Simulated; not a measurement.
Relaxation of HfV₂, step by step

Computed with an electronic-structure code (plane waves, PAW, 500 eV cutoff): r²SCAN, scalar-relativistic, collinear spin, Γ-centred 8×8×8 mesh, 0.05 eV Gaussian smearing; PAW files: the program's generated set soft_2.

The chain of runs began from a cell as deposited in COD, expanded in volume.

```yaml
crystal:
  lattice:
    - [0.0, 3.6854238411, 3.6854238411]
    - [3.6854238411, 0.0, 3.6854238411]
    - [3.6854238411, 3.6854238411, 0.0]
  atoms:
    - { symbol: Hf, position: [0.5, 0.5, 0.5] }
    - { symbol: Hf, position: [0.75, 0.75, 0.75] }
    - { symbol: V, position: [0.125, 0.125, 0.125], spin: 0.94 }
    - { symbol: V, position: [0.625, 0.125, 0.125], spin: 0.94 }
    - { symbol: V, position: [0.125, 0.125, 0.625], spin: 0.94 }
    - { symbol: V, position: [0.125, 0.625, 0.125], spin: -1.56 }
basis:
  ecutwfc: 500
  ecutrho_ratio: 4
kpoints:
  mp_grid: { grid: [8, 8, 8] }
hamiltonian:
  xc: r2scan
scf:
  occupations: { method: gaussian, width: 0.05 }
output:
  forces: true
  stress: true
  eigenvalues: true
  populations: true
magnetization:
  spin_polarized: true
relax:
  f_tol: 0.01
  max_steps: 40
  cell: { stress_tol: 0.1, fix: [volume] }
```

Launched as:
```sh
dft run input.yaml --threads 4 --pin off --max-ram 7168MiB --backend cpu --events-out ev --progress --plain --runs-dir out
```

Positions (Å) and forces (eV/Å) at the first step:

```xyz
6
Lattice="0.000 3.685 3.685 3.685 0.000 3.685 3.685 3.685 0.000" Properties=species:S:1:pos:R:3:forces:R:3 pbc="T T T"
Hf    3.685    3.685    3.685   -0.097    0.097   -0.097
Hf    5.528    5.528    5.528    0.097   -0.097    0.097
V     0.921    0.921    0.921    0.000    0.000    0.000
V     0.921    2.764    2.764    0.000    0.000    0.000
V     2.764    2.764    0.921    0.000    0.000    0.000
V     2.764    0.921    2.764    0.000    0.000    0.000
```

Where does the relaxation end?

After 5 further evaluations the energy is 1.7 meV/atom lower and the largest force component 0.005 eV/Å; space group R-3m.
```xyz
6
Lattice="0.000 3.656 3.656 3.715 -0.059 3.715 3.656 3.656 0.000" Properties=species:S:1:pos:R:3 pbc="T T T"
Hf    3.670    3.642    3.670
Hf    5.544    5.425    5.544
V     0.921    0.907    0.921
V     0.921    2.735    2.749
V     2.749    2.735    0.921
V     2.779    0.877    2.779
```

The course:

```
step  E − E(end) (meV/atom)  largest force component (eV/Å)  P (GPa)  a (Å)  b (Å)  c (Å)  accepted
   1                   1.73                           0.097    -0.01  5.212  5.212  5.212       yes
   2                   1.69                           0.134     0.34  5.204  5.220  5.204       yes
   3                   0.40                           0.003     0.17  5.194  5.230  5.194       yes
   4                   0.07                           0.022     0.20  5.177  5.247  5.177       yes
   5                   0.01                           0.005     0.24  5.171  5.254  5.171       yes
   6                   0.00                           0.005     0.24  5.171  5.254  5.171       yes
```

Late in the path the plane-wave basis is renewed for the changed cell, which shifts energy and pressure at the same geometry (Pulay error), so rows before the renewal hold an offset.

Step 3 in full:

```xyz
6
Lattice="0.000 3.673 3.673 3.698 -0.026 3.698 3.673 3.673 0.000" Properties=species:S:1:pos:R:3:forces:R:3 pbc="T T T"
Hf    3.672    3.673    3.672   -0.003    0.003   -0.003
Hf    5.541    5.476    5.541    0.003   -0.003    0.003
V     0.921    0.915    0.921    0.000    0.000    0.000
V     0.921    2.751    2.758    0.000    0.000    0.000
V     2.758    2.751    0.921    0.000    0.000    0.000
V     2.771    0.902    2.771    0.000    0.000    0.000
```

It ran for 5.1 min on 4 threads of Arm Neoverse V2, with other jobs on the host, peak memory 1.3 GiB.

For elements this heavy, spin–orbit coupling would shift levels and gaps; it isn't included here. The antiparallel order was set by the start and isn't a prediction.
